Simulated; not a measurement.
## A failing phonon run on AlCu3

The calculation used DFT PBE, scalar-relativistic, plane waves, PAW.

Launched with:
```bash
dft run input.yaml --threads 1 --pin off --max-ram 3072MiB --backend cpu --events-out ev --progress --plain --runs-dir out
```

Input (bare energies are in eV):
```yaml
crystal:
  lattice:
    - [0.0, 2.9278066219, 2.9278066219]
    - [2.9278066219, 0.0, 2.9278066219]
    - [2.9278066219, 2.9278066219, 0.0]
  atoms:
    - { symbol: Al, position: [0.0, 0.0, 0.0] }
    - { symbol: Cu, position: [0.5, 0.5, 0.5] }
    - { symbol: Cu, position: [0.25, 0.25, 0.25] }
    - { symbol: Cu, position: [0.75, 0.75, 0.75] }
basis:
  ecutwfc: 420
kpoints:
  mp_grid: { grid: [12, 12, 12] }
hamiltonian:
  xc: pbe
scf:
  occupations: { method: fermi_dirac, width: 0.15 }
  max_iter: 100
output:
  eigenvalues: true
phonons:
  method: dfpt
  raman: true
  dielectric: false
```

The program ended with:
```
Error: invalid value for `phonons.raman`: set without dielectric: true under method: dfpt — Raman tensors are formed of the response to a field; remove raman, or set dielectric: true
```

Question: What in the input causes this, and what does a sound run give?

Answer: The cause is Raman tensors without the field response. With this input instead (crystal left out)
```yaml
basis:
  ecutwfc: 420
kpoints:
  mp_grid: { grid: [12, 12, 12] }
hamiltonian:
  xc: pbe
scf:
  occupations: { method: fermi_dirac, width: 0.15 }
output:
  eigenvalues: true
phonons:
  method: dfpt
```
the run finishes and gives the optical modes at Γ (cm⁻¹, by rank, those that always equal the one before left out, no LO field; i marks imaginary):
```json
{"setting": "reference run", "mode 1": "152", "mode 4": "181", "mode 7": "279"}
```
In a metal, frequencies and elastic constants depend on the k mesh and the smearing, soft modes and shear constants most.

Cost: 2 runs of about 1.8 core-minutes in all, on Arm Neoverse V2 (shared hosts).